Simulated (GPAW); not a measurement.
Write an ASE script for GPAW 26.7.0 that does the following.

```
Task                : relaxation of cell and atoms
Functional          : PBEsol
Dispersion          : D3(BJ)
Potentials or basis : PAW data sets generated in the run's folder for this functional
Cutoff              : 800 eV
Basis               : pw
k mesh              : 9 × 9 × 9
Occupations         : fermi-dirac, width 0.05 eV
Spin                : collinear spin, ferromagnetic start
Starting moments    : [4.0, 0.0] μB
Maxiter             : 150
Optimizer           : BFGS
Fmax                : 0.02 eV/Å
Max steps           : 60
Convergence         : density=1e-05 forces=0.0001
```

MnO:

```
CELL_PARAMETERS angstrom
0.00000 2.22391 2.22391
2.22391 0.00000 2.22391
2.22391 2.22391 0.00000
ATOMIC_POSITIONS crystal
Mn 0.00000 0.00000 0.00000
O 0.50000 0.50000 0.50000
```

The cell is a database's computed one.

One way to write it, as run:

run.py

```python
from ase import Atoms
from ase.calculators.mixing import SumCalculator
from ase.filters import FrechetCellFilter
from ase.io import write
from ase.optimize import BFGS
from dftd3.ase import DFTD3
from gpaw import GPAW, PW, setup_paths

setup_paths.insert(0, '.')

atoms = Atoms(['Mn', 'O'],
              cell=[[0.0, 2.2239077028, 2.2239077028],
                    [2.2239077028, 0.0, 2.2239077028],
                    [2.2239077028, 2.2239077028, 0.0]],
              scaled_positions=[[0.0, 0.0, 0.0],
                                [0.5, 0.5, 0.5]],
              pbc=True)
atoms.set_initial_magnetic_moments([4.0, 0.0])

calc = GPAW(mode=PW(800),
            xc='PBEsol',
            kpts={'size': (9, 9, 9), 'gamma': True},
            occupations={'name': 'fermi-dirac', 'width': 0.05},
            nbands=21,
            convergence={'density': 1e-05, 'forces': 0.0001},
            maxiter=150,
            txt='gpaw.txt')
atoms.calc = SumCalculator([calc, DFTD3(method='pbesol', damping='d3bj')])
opt = BFGS(FrechetCellFilter(atoms), trajectory='relax.traj', logfile='-')
done = opt.run(fmax=0.02, steps=60)
calc.write('gs.gpw')
write('result.traj', atoms)
print('Converged:', done)
print('Cell:', atoms.cell.cellpar().round(4))
print('Volume:', round(atoms.get_volume(), 4))
print(atoms.get_scaled_positions().round(5))
```

Potentials or basis: PAW data sets generated in the run's folder for this functional, pw.

The run is started by

```console
$ gpaw-setup -f PBEsol Mn O
$ OMP_NUM_THREADS=1 python run.py
```

Results of the run:

The relaxed volume is 10.28 Å³/atom and the relaxed cell is a = 3.075 Å, b = 3.075 Å, c = 3.075 Å, α = 60.00°, β = 60.00°, γ = 60.00°. The space group after relaxing (to 0.05 Å) is Fm-3m (No. 225) and the energy gained by relaxing is -78.3 meV/atom. The ionic steps are 7 and the pressure after relaxing is -0.2 GPa. The band gap on the k mesh is none (metal or under the smearing width), the net moment is 4.55 μB per cell and the site moments are Mn +4.07; O +0.16 μB. The dispersion energy per atom is -0.166 eV.

Caveat: each step starts from the last one's moments, so a moment once lost doesn't come back; the real-space grid changes only in steps as the cell moves; a cell with one magnetic atom can't hold antiferromagnetic order, which such compounds often take; semilocal functionals often make such compounds metallic where correlation or magnetic order opens a gap, which also shifts bond lengths; pairwise dispersion overbinds metals, which lowers pressure and volume.

Wall time 5.1 min on 1 thread of Arm Neoverse V1, on a shared host, peak memory 0.32 GiB.
